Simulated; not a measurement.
TmBrO, space group P4/nmm, a conversion between chain and input file

Program: the Python package of the program (0.2.0).

Contents of `tmbro.yaml`:
```yaml
crystal:
  lattice:
    - [3.7646, 0.0, 0.0]
    - [0.0, 3.7646, 0.0]
    - [0.0, 0.0, 8.516763]
  atoms:
    - { symbol: Tm, position: [0.0, 0.5, 0.129232], spin: 1.4 }
    - { symbol: Tm, position: [0.5, 0.0, 0.870768], spin: -1.4 }
    - { symbol: Br, position: [0.0, 0.5, 0.67637] }
    - { symbol: Br, position: [0.5, 0.0, 0.32363] }
    - { symbol: O, position: [0.0, 0.0, 0.0] }
    - { symbol: O, position: [0.5, 0.5, 0.0] }
magnetization:
  spin_polarized: true
kpoints:
  mp_grid: { kspacing: 0.3 }
hamiltonian:
  xc: lda
scf:
  occupations: { method: cold, width: 0.15 }
basis:
  ecutwfc: "19 Ha"
output:
  forces: true
phonons:
  method: fd
  supercell: [2, 2, 2]
```

Run as a notebook:

```python
import dft as az
```

```python
base = az.Calculation.from_yaml('tmbro.yaml')
print(base.to_python())
```

    (
        az.Lattice.of(((3.7646, 0.0, 0.0), (0.0, 3.7646, 0.0), (0.0, 0.0, 8.516763)))
        .atom("Tm", (0.0, 0.5, 0.129232), moment=1.4)
        .atom("Tm", (0.5, 0.0, 0.870768), moment=-1.4)
        .atom("Br", (0.0, 0.5, 0.67637))
        .atom("Br", (0.5, 0.0, 0.32363))
        .atom("O", (0.0, 0.0, 0.0))
        .atom("O", (0.5, 0.5, 0.0))
        .calculation()
        .basis(cutoff=517.016338673772)
        .kpoints(spacing=0.3)
        .functional("lda")
        .spin("collinear")
        .occupations(method="cold", width=0.15)
        .phonons(method="fd", supercell=(2, 2, 2))
        .forces()
    )

The input is only written out: it wasn't run, and its settings aren't tested. The structure comes from a database and needn't be a stable phase.

The run behind this (6 atoms in its input) took 0.5 s on one thread of Intel Xeon Gold 6455B (Sapphire Rapids). The host was shared with other jobs. The program was a development build.
